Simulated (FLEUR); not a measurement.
# Ge2Mo (I4/mmm) in FLEUR: single point with PBEsol

Aim: the single point of Ge2Mo with PBEsol.

Everything below comes from runs of FLEUR MaX-R8.1 (later development tree). Logs are shortened: lines on timing, memory, paths and dates and some standing lists are left out, and cuts for length are marked.

### Step 1. Starting point

It takes space group I4/mmm (No. 139, tetragonal). Conventional cell: a = 3.320 Å, b = 3.320 Å, c = 8.186 Å, α = 90.00°, β = 90.00°, γ = 90.00°. Around Mo (site symmetry 4/mmm) lie 10 Ge at 2.70 to 2.77 Å. Around Ge (site symmetry 4mm) lie 5 Ge at 2.65 to 2.76 Å and 5 Mo at 2.70 to 2.77 Å.

The cell comes from a database or a generator and needn't be the stable form of this composition.

### Step 2. Single point, PBEsol

inp.xml reads:

```xml
<?xml version="1.0" encoding="UTF-8" standalone="no"?>
<fleurInput fleurInputVersion="0.39">
   <comment>
      Ge2Mo                                                                                               
   </comment>
   <calculationSetup>
      <cutoffs Kmax="4.36" Gmax="13.5" GmaxXC="13.5" numbands="0"/>
      <scfLoop itmax="60" minDistance="0.00001" maxIterBroyd="15" imix="Anderson" alpha="0.05" precondParam="0.0" spinf="2.0" sdNocoIR="T"/>
      <coreElectrons ctail="T" frcor="F" kcrel="0" coretail_lmax="0"/>
      <xcFunctional name="PBEs" relativisticCorrections="F"/>
      <magnetism jspins="1"/>
      <soc l_soc="F" theta="0.0" phi="0.0" spav="F"/>
      <expertModes spex="0" secvar="F"/>
      <geometryOptimization l_f="T" forcealpha="1.0" forcemix="BFGS" epsdisp="0.0005" epsforce="0.0002"/>
      <ldaU l_linMix="F" mixParam="0.05" spinf="1.0"/>
   </calculationSetup>
   <cell>
      <bzIntegration valenceElectrons="58.0" mode="hist" fermiSmearingEnergy="0.00183747">
         <kPointListSelection listName="default-1"/>
         <!-- k-points included here -->
         <xi:include xmlns:xi="http://www.w3.org/2001/XInclude" href="kpts.xml"> </xi:include>
      </bzIntegration>
      <!-- symmetry operations included here -->
      <xi:include xmlns:xi="http://www.w3.org/2001/XInclude" href="sym.xml"> </xi:include>
      <bulkLattice scale="1.0">
         <bravaisMatrix>
            <row-1>   -3.1371276581327736     3.1371276581327736     7.7350074413814403</row-1>
            <row-2>    3.1371276581327736    -3.1371276581327736     7.7350074413814403</row-2>
            <row-3>    3.1371276581327736     3.1371276581327736    -7.7350074413814403</row-3>
         </bravaisMatrix>
      </bulkLattice>
   </cell>
[... 16 lines left out ...]
         <lo type="SCLO" l="3" n="4" eDeriv="2"/>
      </species>
      <species name="Germanium (Ge)" element="Ge" atomicNumber="32">
         <mtSphere radius="2.25" gridPoints="767" logIncrement="0.016"/>
         <atomicCutoffs lmax="9" lnonsphr="9"/>
         <electronConfig flipSpins="F">
            <coreConfig>(1s1/2) (2s1/2) (2p1/2) (2p3/2)</coreConfig>
            <valenceConfig>(3s1/2) (3p1/2) (3p3/2) (4s1/2) (3d3/2) (3d5/2) (4p1/2) (4p3/2)</valenceConfig>
            <stateOccupation state="(4p1/2)" spinUp="0.333333" spinDown="0.333333"/>
            <stateOccupation state="(4p3/2)" spinUp="0.666667" spinDown="0.666667"/>
         </electronConfig>
         <energyParameters s="4" p="4" d="3" f="4"/>
         <lo type="SCLO" l="0" n="3" eDeriv="0"/>
         <lo type="SCLO" l="1" n="3" eDeriv="0"/>
         <lo type="SCLO" l="1" n="3" eDeriv="1"/>
         <lo type="HELO" l="2" n="4" eDeriv="0"/>
         <lo type="HELO" l="2" n="4" eDeriv="1"/>
         <lo type="SCLO" l="3" n="4" eDeriv="2"/>
      </species>
   </atomSpecies>
   <atomGroups>
      <atomGroup species="Molybdenum (Mo)">
         <relPos label="                   1">.0000000000 .0000000000 .0000000000</relPos>
         <force calculate="T" relaxXYZ="TTT"/>
      </atomGroup>
      <atomGroup species="Germanium (Ge)">
         <relPos label="                   2">.3383257100 .3383257100 .0000000000</relPos>
         <relPos label="                   3">-.3383257100 -.3383257100 .0000000000</relPos>
         <force calculate="T" relaxXYZ="TTT"/>
      </atomGroup>
   </atomGroups>
   <output dos="F" band="F" slice="F">
      <checks vchk="F" cdinf="F"/>
      <bandDOS minEnergy="-.5*Htr" maxEnergy="0.5*Htr" sigma="0.015" storeEVData="T"/>
      <vacuumDOS vacdos="F" integ="F" star="F" nstars="0" locx1="0.0" locy1="0.0" locx2="0.0" locy2="0.0" nstm="0" tworkf="0.0"/>
      <unfoldingBand unfoldBand="F" supercellX="1" supercellY="1" supercellZ="1"/>
      <plotting iplot="0" polar="F">
         <plot TwoD="T" vec1="  1.0  0.0  0.0" vec2="  0.0  1.0  0.0" vec3="  0.0  0.0  1.0" zero="  0.0  0.0  0.0" file="plot"/>
      </plotting>
      <chargeDensitySlicing numkpt="0" minEigenval="0.0" maxEigenval="0.0" nnne="0" pallst="F"/>
      <specialOutput eonly="F"/>
      <moessbauerParams electricFieldGradient="T" isomerShift="T" coreHyperfine="T" valenceHyperfine="T"/>
      <magneticCircularDichroism mcd="F" energyLo="-10.0" energyUp="0.0"/>
   </output>
  <!-- We include the file relax.xml here to enable relaxations (see documentation) -->
  <xi:include xmlns:xi="http://www.w3.org/2001/XInclude" href="relax.xml"> <xi:fallback/> </xi:include>
</fleurInput>
```

crystal.txt reads:

```
Ge2Mo
&input cartesian=F /
-1.6600964644  1.6600964644  4.0931896642
1.6600964644  -1.6600964644  4.0931896642
1.6600964644  1.6600964644  -4.0931896642
1.8897261246
1.0 1.0 1.0

3
42 0.0000000000  0.0000000000  0.0000000000
32 0.3383257100  0.3383257100  0.0000000000
32 0.6616742900  0.6616742900  0.0000000000

&kpt div1=11 div2=11 div3=11 gamma=T /
```

Potentials or basis: all-electron, FLAPW.

Started as:

```sh
inpgen -f crystal.txt -profile fastHighL
# inp.xml edited to the form shown
fleur_MPI
```

The program printed:

```text
Welcome to FLEUR        (www.flapw.de)
      MaX-Release 8.1          (www.max-centre.eu)

 ========== k-point set info ==========
 Selected k-point list: default-1
 k-point list type: mesh
 11 x 11 x 11
 Number of k points: 126

 ------------Calculation Setup---------------------------
 Number of MPI-tasks      :            1
 Number of PE/node        :            1
 Number of OMP-threads    :            1
 Most efficient MPI parallelization for:
           1           2           3           6           7           9          14          18          21          42          63         126
 Additional eigenvalue parallelization possible
 Number of basis functions:          573
 Approximate size of matrices (H+S) per k-point:         0.005 GB
 --------------------------------------------------------
 Iteration:     1   Distance:      11.79365431 me/bohr^3
 Iteration:     2   Distance:      10.07103112 me/bohr^3
 Iteration:     3   Distance:       5.22535971 me/bohr^3
 Iteration:     4   Distance:       3.77514849 me/bohr^3
 Iteration:     5   Distance:       2.56987860 me/bohr^3
 Iteration:     6   Distance:       0.45362275 me/bohr^3
 Iteration:     7   Distance:       0.43943830 me/bohr^3
 Iteration:     8   Distance:       0.09743502 me/bohr^3
 Iteration:     9   Distance:       0.04179000 me/bohr^3
 Iteration:    10   Distance:       0.02714816 me/bohr^3
 Iteration:    11   Distance:       0.00822371 me/bohr^3
 Iteration:    12   Distance:       0.00652745 me/bohr^3
 Iteration:    13   Distance:       0.00067803 me/bohr^3
 Iteration:    14   Distance:       0.00011522 me/bohr^3
 Iteration:    15   Distance:       0.00013366 me/bohr^3
 Iteration:    16   Distance:       0.00012113 me/bohr^3
 Iteration:    17   Distance:       0.00005871 me/bohr^3
 Iteration:    18   Distance:       0.00001557 me/bohr^3
 Iteration:    19   Distance:       0.00000465 me/bohr^3
 Reset of history

 ********************************************************************
 Run finished successfully
 Stop message:
   Structural relaxation: new displacements generated
 ********************************************************************
```

Run time: 8.7 min. Hardware: 1 thread of Arm Neoverse V2, shared host; peak memory 0.1 GiB.

Results:

| Quantity | Value |
| --- | --- |
| Free energy | -224292.2080 eV |
| Largest force | 0.064 eV/Å |
| Band gap on the k mesh | none (metal or under the smearing width) |
| Valence electrons inside the program's atomic spheres | Mo 11.72; Ge 20.26 (radii Mo 2.33, Ge 2.25 bohr) |

Forces on the atoms (eV/Å):
```
Mo   0.000  0.000  0.000
Ge   0.000  0.000 -0.064
Ge   0.000  0.000  0.064
```

Levels at points of the mesh, in eV from the Fermi level:
| k point | band 27 | band 28 | band 29 | band 30 | band 31 | band 32 |
| --- | --- | --- | --- | --- | --- | --- |
| (0.00, 0.00, 0.00) | -2.31 | -2.31 | 0.41 | 2.81 | 3.61 | 3.62 |

Core levels (eV from the Fermi level):
```csv
atom,levels
1 Mo,"1s1/2 -19797.4, 2s1/2 -2792.9, 2p1/2 -2569.5, 2p3/2 -2463.1, 3s1/2 -472.4, 3p1/2 -387.4, 3p3/2 -369.8, 3d3/2 -219.5, 3d5/2 -216.2"
2 Ge,"1s1/2 -10944.3, 2s1/2 -1365.4, 2p1/2 -1214.3, 2p3/2 -1182.5"
3 Ge,"1s1/2 -10944.3, 2s1/2 -1365.4, 2p1/2 -1214.3, 2p3/2 -1182.5"
```
